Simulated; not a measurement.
EuCo2As2:

```
Eu As Co
1.0
    -2.01194    2.01194    5.20845
     2.01194   -2.01194    5.20845
     2.01194    2.01194   -5.20845
Eu As Co
1 2 2
Direct
  0.00000 0.00000 0.00000
  0.63993 0.63993 0.00000
  0.36007 0.36007 0.00000
  0.25000 0.75000 0.50000
  0.75000 0.25000 0.50000
```

The cell is a database's computed one.

```yaml
Program: an electronic-structure code
Task: relaxation of cell and atoms
Functional: PBE
Dispersion: D3(BJ)
Potentials_or_basis: built-in PAW
Cutoff: "420 eV (not typed: the program's choice for these potentials)"
k_mesh: 9 × 9 × 9
Occupations: fermi-dirac, width 0.05 eV
Spin: collinear spin, ferromagnetic start
Starting_moments: "[7.0, 0.0, 0.0, 2.0, 2.0] μB"
```

At the start: volume 16.87 Å³/atom.

Task: How do energy, volume and symmetry change on relaxing?

Result: It ends after 6 steps and the volume is 16.10 Å³/atom (-4.5 %); space group I4/mmm (No. 139, to 0.05 Å); moment 8.23 μB per cell.

Step by step:
```csv
step,energy change (eV),largest force (eV/Å),volume (Å³)
1,0.0000,0.4220,84.33
2,-0.0633,0.1029,79.71
3,-0.0659,0.0252,80.67
4,-0.0661,0.0098,80.54
5,-0.0661,0.0033,80.52
6,-0.0643,0.0031,80.52
```

Final structure:
```cif
data_structure
_symmetry_space_group_name_H-M 'P 1'
_symmetry_Int_Tables_number 1
_cell_length_a 5.8214
_cell_length_b 5.8214
_cell_length_c 5.8214
_cell_angle_alpha 140.082
_cell_angle_beta 140.082
_cell_angle_gamma 57.728
_cell_volume 80.52
loop_
_atom_site_label
_atom_site_type_symbol
_atom_site_fract_x
_atom_site_fract_y
_atom_site_fract_z
_atom_site_occupancy
Eu1 Eu 0.00000 0.00000 0.00000 1
As1 As 0.63367 0.63367 0.00000 1
As2 As 0.36633 0.36633 0.00000 1
Co1 Co 0.25000 0.75000 0.50000 1
Co2 Co 0.75000 0.25000 0.50000 1
```

Caveat: the plane-wave basis is chosen anew once the cell has moved, so the energies of steps on either side of that aren't comparable; without U or exact exchange the f levels are misplaced, which can close gaps and shift moments and volumes; pairwise dispersion overbinds metals, which lowers pressure and volume.

The PBE+D3(BJ) cell relaxation behind this (5 atoms in its input) took 4.5 min of wall time on 2 threads of Intel Xeon Platinum 8375C (Ice Lake), with a peak memory of 1 GiB. The command was `dft run input.yaml --threads 2 --pin off --max-ram 5632MiB --backend cpu --events-out ev --progress --plain --runs-dir out`. The host was shared with other jobs. The program was a development build.
